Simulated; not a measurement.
A sound run on AlRh (Pm-3m), total moment held at 0.4 μB (DFT, r2SCAN, PAW with the program's default frozen-core files, scalar-relativistic):

```yaml
crystal:
  lattice:
    - [2.97732247, 0.0, 0.0]
    - [0.0, 2.97732247, 0.0]
    - [0.0, 0.0, 2.97732247]
  atoms:
    - { symbol: Al, position: [0.0, 0.0, 0.0] }
    - { symbol: Rh, position: [0.5, 0.5, 0.5], spin: 0.4 }
magnetization:
  spin_polarized: true
  initial_magnetization: 0.4
  spin_locking: { lock_magnetization: hard }
kpoints:
  mp_grid: { grid: [11, 11, 11] }
scf:
  occupations: { method: fermi_dirac, width: 0.03 }
  lower_state_search: "off"
hamiltonian:
  xc: r2scan
  pseudopotentials: { kind: paw }
output:
  forces: true
  stress: true
  eigenvalues: true
```

It converged in 10 iterations. Site moments (μB): Al1 0.02, Rh2 0.34. Cell moment 0.40 μB. Pressure 1.91 GPa.

The input is then changed, output keys apart:

```diff
-  mp_grid: { grid: [11, 11, 11] }
+  mp_grid: { grid: [14, 14, 14] }
-  xc: r2scan
+  xc: pbe
```

What happens?

Self-consistency was reached. Free energy -6942.4013 eV against -6957.8915 eV (not comparable, since the functional, the files or the filling changed), cell moment 0.40 μB, pressure 6.64 GPa.
```
Warning: output.stress: scf.convergence.dr2_threshold = 1e-7 eV (the SCF's general default) is looser than the 2e-10 eV advised for a printed stress (1e-10 eV for each atom of the cell: 2). What an SCF threshold leaves in a stress goes as its square root, and in the free energy as the threshold itself, and one threshold admits the most on a small cell: of the crystals measured, under no hybrid fun …
Engine: dft
Pseudopotentials: kind: paw
Pseudopotential: Al, paw, valence charge 3, recommended cutoff 420 eV (normal), Al.paw
Pseudopotential: Rh, paw, valence charge 17, recommended cutoff 420 eV (normal), Rh.paw
Functional definition: PBE
  parameter kappa = 0.804
  parameter beta = 0.06672455060314922
  exchange = pbe_x(kappa = kappa, mu = beta*pi^2/3)
  correlation = pbe_c(beta = beta)
Crystal: 2 atoms, lattice volume = 26.392 Å³
Basis set: ecut = 420 eV, 485 PW (Γ), exchange–correlation on 40×40×40 points (8 copies of the dense FFT grid, shifted against one another)
Bands: 15, of which v1, the nominal top of the filled ones, is band 10 counted from 1 (9 counted from 0)
Symmetry: 48 space group operations
Space group: Pm-3m (ITA 221), of the structure as read, at distance tolerance 3.0e-5 Å
Magnetic group: BNS 221.92 (UNI 1594), of the structure as read, at distance tolerance 3.0e-5 Å
k-points: 120 of 2744
Non-local potential: Al, projectors of the file, l = 0: 2, l = 1: 2, l = 2: 1
Non-local potential: Rh, projectors of the file, l = 0: 3, l = 1: 2, l = 2: 2, l = 3: 1
PAW form: soft (Blöchl's): semilocal exchange-correlation on the pseudo side does not see the compensation charge
PAW one-centre angular grid: Al, 110 points (default); XC on 64 Gauss nodes
PAW one-centre angular grid: Rh, 590 points (default); XC on 64 Gauss nodes
[...]
  E_vxc        = -311.121250  (∫ρ·V_xc dr)
  E_paw        = -4055.365445  (= ΣΔE_a)
  E_vpaw       = -276.465106  (= ΣTr[D̂ρ^β])
  E_aug_tail   = 0.000873  (compensation charges beyond the density's cutoff)
  E_ewald      = -2242.445331
  E_smearing   = -0.003342  (= −TS)
  E_closure    = -0.000000  (closes the sum)
  Σ components = -6942.401297   (vs F -6942.401297, Δ=0.00e0)
--- Forces (eV/Å), atoms counted from 1 ---
  atom   1  Al    -0.00000000     0.00000000    -0.00000000
  atom   2  Rh     0.00000000    -0.00000000    -0.00000000
  max |Σ_I F_I| component: 3.24e-29 eV/Å
--- Stress (GPa, compression-positive) ---
        6.640793       0.000000       0.000000
       -0.000000       6.640793       0.000000
        0.000000       0.000000       6.640793
  P = ⅓ Tr σ = 6.6408 GPa (66.408 kbar)
--- Band table (eV; the first three rows and the last of 240) ---
  k-point 0 ↑: bands = ["-61.8370", "-29.7117", "-29.7117", "-29.7117", "6.2333", "12.0171", "12.0171", "15.3324", "15.3324", "15.3324", "22.1356", "22.1356", "22.1356", "26.5736", "26.5736"]
  k-point 1 ↑: bands = ["-61.8365", "-29.7191", "-29.7111", "-29.7111", "6.3302", "12.0473", "12.0520", "15.2352", "15.2352", "15.3424", "21.5693", "22.3113", "22.3113", "26.4080", "27.0236"]
  k-point 2 ↑: bands = ["-61.8351", "-29.7399", "-29.7094", "-29.7094", "6.6168", "12.1336", "12.1345", "14.9814", "14.9814", "15.3707", "20.3981", "22.8015", "22.8015", "25.9624", "27.8039"]
  k-point 119 ↓: bands = ["-61.5562", "-29.5700", "-29.5700", "-29.5700", "11.2812", "11.2812", "11.2812", "16.8661", "16.8661", "18.9157", "20.0215", "20.0215", "20.0215", "23.8906", "23.8906"]
```

Run times: of two timed runs behind this (inputs of 2 atoms), the shorter needed 5.7 s of wall time and the longer 8.6 s, on one thread of Arm Neoverse V1. Launch command: `dft run input.yaml --threads 1 --pin off --max-ram 3072MiB --backend cpu --events-out ev --progress --plain --runs-dir out`. The hosts were shared with other jobs. The program was a development build.
